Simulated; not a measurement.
NiS: the effect of fixed moment

The system is NiS.

```xyz
4
Lattice="3.4250 0.0000 0.0000 -1.7125 2.9661 0.0000 0.0000 0.0000 5.3400" Properties=species:S:1:pos:R:3 pbc="T T T"
Ni    0.0000    0.0000    2.6700
Ni    0.0000    0.0000    0.0000
S     1.7125    0.9887    4.0050
S     0.0000    1.9774    1.3350
```

Alike in all runs:

| Item | Value |
| --- | --- |
| Program | unnamed code |
| Task | single point |
| Functional | PBEsol |
| Potentials or basis | built-in PAW |
| Cutoff | 420 eV (not typed: the program's choice for these potentials) |
| k mesh | 8 × 8 × 4 |
| Occupations | fermi-dirac, width 0.05 eV |

```tsv
fixed moment	spin	starting moments	energy over the lowest run (meV/atom)	pressure (GPa)
0	collinear spin, program default start	-	0.0	-8.6
0.5	collinear spin, ferromagnetic start	[0.25, 0.25, 0.0, 0.0] μB	6.4	-8.3
1	collinear spin, ferromagnetic start	[0.5, 0.5, 0.0, 0.0] μB	20.7	-7.9
1.5	collinear spin, ferromagnetic start	[0.75, 0.75, 0.0, 0.0] μB	44.3	-7.2
2	collinear spin, ferromagnetic start	[1.0, 1.0, 0.0, 0.0] μB	78.0	-6.2
2.5	collinear spin, ferromagnetic start	[1.25, 1.25, 0.0, 0.0] μB	121.1	-4.7
3	collinear spin, ferromagnetic start	[1.5, 1.5, 0.0, 0.0] μB	174.7	-3.0
4	collinear spin, ferromagnetic start	[2.0, 2.0, 0.0, 0.0] μB	?	?
```

What does the run with fixed moment 4 give?

Energy over the lowest run 324.4 meV/atom; pressure 1.2 GPa.

Worked out: A parabola through the other rows of the energy over the lowest run, of slope 153 meV/atom per unit of fixed moment there, extrapolates to 308.4 meV/atom, against the run's 324.4. A parabola through the other rows of the pressure, of slope 4.95 GPa per unit of fixed moment there, extrapolates to 1.3 GPa, against the run's 1.2.

Caveats: the total moment is fixed, so each spin has its own Fermi level; the PAW data sets come from PBE, with cores solved anew for the run's functional, which leaves a small shift of forces and pressure; the thresholds are loose for stress.

Timing: 8 timed runs behind this (PBEsol single point; inputs of 4 atoms) took 0.7 to 1.3 s of wall time each (median 0.97 s), on 2 threads of AMD EPYC 9R45 (Zen 5). Launch command: `dft run input.yaml --threads 2 --pin off --max-ram 5632MiB --backend cpu --events-out ev --progress --plain --runs-dir out`. The hosts were shared, and the program was a development build.
